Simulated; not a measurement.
An input (plane waves, PAW) for KMnAs that has something wrong with it:

```yaml
crystal:
  lattice:
    - [4.1531559965, 0.0, 0.0]
    - [0.0, 4.1531559965, 0.0]
    - [0.0, 0.0, 10.4338851389]
  atoms:
    - { symbol: As, position: [0.5, 0.0, 0.1289427721] }
    - { symbol: As, position: [0.0, 0.5, 0.8710572279] }
    - { symbol: K, position: [0.5, 0.0, 0.7035867331] }
    - { symbol: K, position: [0.0, 0.5, 0.2964132669] }
    - { symbol: Mn, position: [0.5, 0.5, 0.0], spin: 3.5, spin_axis: [0.0, 0.0, 1.0] }
    - { symbol: Mn, position: [0.0, 0.0, 0.0], spin: 3.5, spin_axis: [0.0, 0.0, 1.0] }
basis:
  ecutwfc: 420
  ecutrho_ratio: 4
kpoints:
  mp_grid: { grid: [6, 6, 4] }
hamiltonian:
  xc: pbe
scf:
  occupations: { method: gaussian, width: 0.05 }
  max_iter: 5
output:
  forces: true
  stress: true
magnetization:
  noncollinear: true
  spin_orbit: true
```

Launched as:
```sh
dft run input.yaml --threads 4 --pin off --max-ram 7168MiB --backend cpu --events-out ev --progress --plain --runs-dir out
```

Q: What is wrong with it?

A: Too few SCF iterations. Against the sound input: scf.max_iter: 5.

What the program printed:

```
Warning: output.stress: scf.convergence.dr2_threshold = 1e-7 eV (the SCF's general default) is looser than the 6e-10 eV advised for a printed stress (1e-10 eV for each atom of the cell: 6). What an SCF threshold leaves in a stress goes as its square root, and in the free energy as the threshold itself, and one threshold admits the most on a small cell: of the crystals measured, under no hybrid fun
```

SCF trace (energy estimate counted from the last row):
| iteration | ΔE (eV) | density residual (eV) | M (μB) |
| --- | --- | --- | --- |
| 1 | -2.329 | 1.66e1 | 5.55e0 |
| 2 | -0.927 | 8.20e0 | 6.13e0 |
| 3 | -1.186 | 1.24e1 | 5.65e0 |
| 4 | 4.0e-03 | 2.96e-1 | 6.21e0 |
| 5 | 0.000 | 1.93e-1 | 6.47e0 |

```
Error: did not converge after 5 iterations: dr2 = 1.93e-1 (threshold 1.00e-7), under the density mixer `msr1`, which `scf.mixing.algorithm: auto` chose by the deck's other keys (type `scf.mixing.algorithm: msr1` to keep it); raise `scf.max_iter`, which need not help a stalled SCF, or adjust the mixing (`scf.mixing`) or, under a smearing, its width (`scf.occupations.width`, in either direction: another width is another result); this SCF holds its density and magnetisation to the symmetry operations that it keeps, and cannot end on a state that breaks one of them: if the state sought breaks one, re-run with `crystal.symmetry.detect: false`, without `crystal.symmetry.time_reversal: true`, on a non-collinear deck whose state breaks time reversal, with `crystal.symmetry.time_reversal: false` beside it (there exact exchange or a DFT+U term alone can polarise the run; a magnetic state wants starting …
```

The run ended without convergence. Run time: 16 s on 4 threads of Intel(R) Xeon(R) 6975P-C (Granite Rapids), on a shared host, peak memory 1.9 GiB. The run before the change (PBE with spin–orbit coupling, 420 eV, 6×6×4 mesh) gave:

```tsv
run	P (GPa)	gap on the mesh (eV)	cell moment (μB)	largest force component (eV/Å)
sound	0.0	metal	6.67	0.002
```

The two runs also differ in their start: the sound one had the moments 0.00, 0.00, 0.00, 0.00, 3.28, 3.28 μB typed, and went on from the state of an earlier run.

The chain of runs began from a structure of the Materials Project database, expanded in volume; all values here are this work's own. Such entries can be computed or ordered models and not known phases.

Of that run: Only parallel moments were tried, so the real magnetic order may be another.
